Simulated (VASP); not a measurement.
Crystal: InAg3.

```xyz
4
Lattice="4.1870 0.0000 0.0000 0.0000 4.1870 0.0000 0.0000 0.0000 4.1870" Properties=species:S:1:pos:R:3 pbc="T T T"
In    0.0000    0.0000    0.0000
Ag    0.0000    2.0935    2.0935
Ag    2.0935    2.0935    0.0000
Ag    2.0935    0.0000    2.0935
```

The cell comes from a database or a generator and needn't be the stable form of this composition.

| Quantity | Value |
| --- | --- |
| Program | VASP 6.6.1 |
| Task | relaxation of cell and atoms |
| Functional | PBE |
| Dispersion | D3(BJ) |
| Potentials or basis | VASP PAW PBE potentials, release 64 (In_d, Ag) |
| Cutoff | 600 eV |
| k mesh | 12 × 12 × 12 |
| Occupations | gaussian, width 0.1 eV |
| Spin | no spin polarisation |

At the start: pressure -1.9 GPa; volume 18.35 Å³/atom.

Q: How do energy, volume and symmetry change on relaxing?

A: Over 3 steps the energy falls by 2.3 meV/atom and the volume is 17.97 Å³/atom (-2.1 %); space group Pm-3m (No. 221, to 0.05 Å).

The path:
| step | energy change (eV) | largest force (eV/Å) | pressure (GPa) | volume (Å³) |
| --- | --- | --- | --- | --- |
| 1 | 0.0000 | 0.0000 | -1.92 | 73.40 |
| 2 | -0.0066 | 0.0000 | 1.11 | 71.10 |
| 3 | -0.0092 | 0.0000 | -0.04 | 71.89 |

Final structure:
```yaml
crystal:
  lattice:
    - [4.15798, 0.00000, 0.00000]
    - [0.00000, 4.15798, 0.00000]
    - [0.00000, 0.00000, 4.15798]
  atoms:
    - { symbol: In, position: [0.00000, 0.00000, 0.00000] }
    - { symbol: Ag, position: [0.00000, 0.50000, 0.50000] }
    - { symbol: Ag, position: [0.50000, 0.50000, 0.00000] }
    - { symbol: Ag, position: [0.50000, 0.00000, 0.50000] }
```

Caveat: pairwise dispersion overbinds metals, which lowers pressure and volume.

The PBE+D3(BJ) cell relaxation behind this (4 atoms in its input) took 6.9 min of wall time on one MPI rank of Intel Xeon Platinum 8559C (Emerald Rapids). The command was `mpirun -np 1 vasp_std > vasp.out`. The host was shared with other jobs.
